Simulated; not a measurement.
BaLiF3:

```
CELL_PARAMETERS angstrom
3.98858 0.00000 0.00000
0.00000 3.98858 0.00000
0.00000 0.00000 3.98858
ATOMIC_POSITIONS crystal
Ba 0.00000 0.00000 0.00000
F 0.50000 0.00000 0.50000
F 0.50000 0.50000 0.00000
F 0.00000 0.50000 0.50000
Li 0.50000 0.50000 0.50000
```

The cell comes from a database or a generator and needn't be the stable form of this composition.

Base run:

| Quantity | Value |
| --- | --- |
| Program | unnamed code |
| Functional | PBE |
| Potentials or basis | built-in PAW |
| Cutoff | 420 eV (not typed: the program's choice for these potentials) |
| k mesh | 7 × 7 × 7 |
| Occupations | fermi-dirac, width 0.05 eV |
| Spin | no spin polarisation |

Its results: band gap on the k mesh 6.73 eV, direct; pressure 2.6 GPa.

**Question.** After a change of settings the same cell gave: band gap on the k mesh 6.57 eV, direct; pressure -6.0 GPa. Which change was it?
A. functional from PBE to LDA
B. functional from PBE to PBEsol
C. functional from PBE to r2SCAN; cutoff from 420 eV (not typed: the program's choice for these potentials) to 500 eV (not typed: the program's choice for these potentials)

**Answer.** A.

LDA binds more tightly than PBE, so the same cell stands under less pressure.

Caveats: spin-orbit coupling is left out, which moves the levels of the heavy elements; the PAW data sets come from PBE, with cores solved anew for the run's functional, which leaves a small shift of forces and pressure (some runs).

Time and hardware: 5 timed runs behind this (inputs of 5 atoms) took 8.3 to 26 s of wall time each (median 11 s), on 2 threads of Intel Xeon at 2.5 GHz (Skylake/Cascade Lake). Of these: PBE band structure, 8.3 s; PBEsol band structure, 8.6 s; LDA band structure, 11 s; r2SCAN band structure, 18 s. This isn't a like-for-like benchmark. The hosts were shared, and the program was a development build.
